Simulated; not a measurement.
# GdPd3: the effect of target pressure

Crystal: GdPd3.

```
Gd Pd
1.0
     4.08000    0.00000    0.00000
     0.00000    4.08000    0.00000
     0.00000    0.00000    4.08000
Gd Pd
1 3
Direct
  0.00000 0.00000 0.00000
  0.50000 0.50000 0.00000
  0.50000 0.00000 0.50000
  0.00000 0.50000 0.50000
```

Alike in all runs:

| Item | Value |
| --- | --- |
| Program | unnamed code |
| Task | relaxation of cell and atoms |
| Functional | PBEsol |
| Potentials or basis | built-in PAW |
| Cutoff | 420 eV (not typed: the program's choice for these potentials) |
| k mesh | 7 × 7 × 7 |
| Occupations | fermi-dirac, width 0.05 eV |
| Spin | collinear spin, ferromagnetic start |
| Starting moments | [7.0, 0.0, 0.0, 0.0] μB |

Each run relaxes the cell or the atoms first.

```tsv
target pressure	relaxed volume (Å³/atom)
0 GPa	?
2 GPa	16.66
5 GPa	16.35
10 GPa	15.90
20 GPa	15.18
30 GPa	14.60
```

Q: What does the run with target pressure 0 GPa give?

A: Relaxed volume 16.88 Å³/atom.

Worked out: In Murnaghan's law V^(-B') rises as a straight line in P. The other rows fit best with B' = 4.5, V0 = 16.88 Å³/atom and B0 = 147 GPa, which gives 16.88 Å³/atom at 0 GPa, against the run's 16.88.

Caveats: the plane-wave basis is chosen anew once the cell has moved, so the energies of steps on either side of that aren't comparable; without U or exact exchange the f levels are misplaced, which can shift volumes; the PAW data sets come from PBE, with cores solved anew for the run's functional, which leaves a small shift of forces and pressure.

Time and hardware: 6 timed runs behind this (PBEsol cell relaxation; inputs of 4 atoms) took 21 to 31 s of wall time each (median 27 s), on 2 threads of Arm Neoverse V1. Launch command: `dft run input.yaml --threads 2 --pin off --max-ram 5632MiB --backend cpu --events-out ev --progress --plain --runs-dir out`. The hosts were shared with other jobs. The program was a development build.
